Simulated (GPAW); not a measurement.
Runs of GPAW 26.7.0 on Zr. The structure is hexagonal, space group P6_3/mmc (No. 194). Conventional cell: a = 3.232 Å, b = 3.232 Å, c = 5.147 Å, α = 90.00°, β = 90.00°, γ = 120.00°. Around Zr (site symmetry -6m2) lie 12 Zr at 3.18 to 3.23 Å. 

| task | level | potentials or basis | spin | cell | k mesh | optimizer | fmax | max steps | convergence | band path | gap on the mesh (eV) | pressure (GPa) | relaxed volume (Å³/atom) |
| --- | --- | --- | --- | --- | --- | --- | --- | --- | --- | --- | --- | --- | --- |
| relaxation of cell and atoms | PBEsol | PAW data sets generated in the run's folder for this functional, pw | off | relaxed | 9 × 9 × 5 | BFGS | 0.01 eV/Å | 60 | density=1e-05 forces=0.0001 | - | none | 0.0 | 22.41 |
| band structure | PBEsol | PAW data sets generated in the run's folder for this functional, pw | off | as given | 9 × 9 × 5 | - | - | - | - | GMKGALHA,LM,KH | - | (a) | - |
| band structure | PBEsol | PAW data sets generated in the run's folder for this functional, pw | SOC, no magnetisation | as given | 7 × 7 × 4 | - | - | - | - | GMKGALHA,LM,KH | - | -3.5 | - |
| relaxation of cell and atoms | LDA | the program's PAW data sets (release 1.2.1) made for this functional, pw | off | relaxed | 9 × 9 × 5 | BFGS | 0.01 eV/Å | 100 | density=1e-05 forces=0.0001 | - | none | 0.0 | (b) |
| band structure | RPBE | the program's PAW data sets (release 1.2.1) made for this functional, pw | off | as given | 9 × 9 × 5 | - | - | - | - | GMKGALHA,LM,KH | - | 2.4 | - |

Alike in all rows: cutoff (eV) 600; smearing fermi-dirac 0.05 eV.

**Question.** Fill in the values left out.

**Answer.** (a) -3.6; (b) 21.70.

Caveats: the real-space grid changes only in steps as the cell moves (some runs); spin-orbit coupling was added after a scalar SCF, so levels and gaps hold it while energy, forces, pressure and moments don't (some runs); this program's spin-orbit splittings come out too wide for heavy elements (some runs).

A k mesh can miss the band edges, and rows without SOC leave out spin-orbit coupling on Zr.

A gap of «none» marks a metal or a gap under the smearing width.

Wall time of the runs with 2 atoms in the input: PBEsol band structure (2 runs), 44 to 63 s each; RPBE band structure, 62 s; PBEsol cell relaxation, 2.6 min; LDA cell relaxation, 3.3 min. They ran on one thread of Arm Neoverse V1. The times give a sense of scale, and aren't a controlled comparison. The hosts were shared with other jobs.
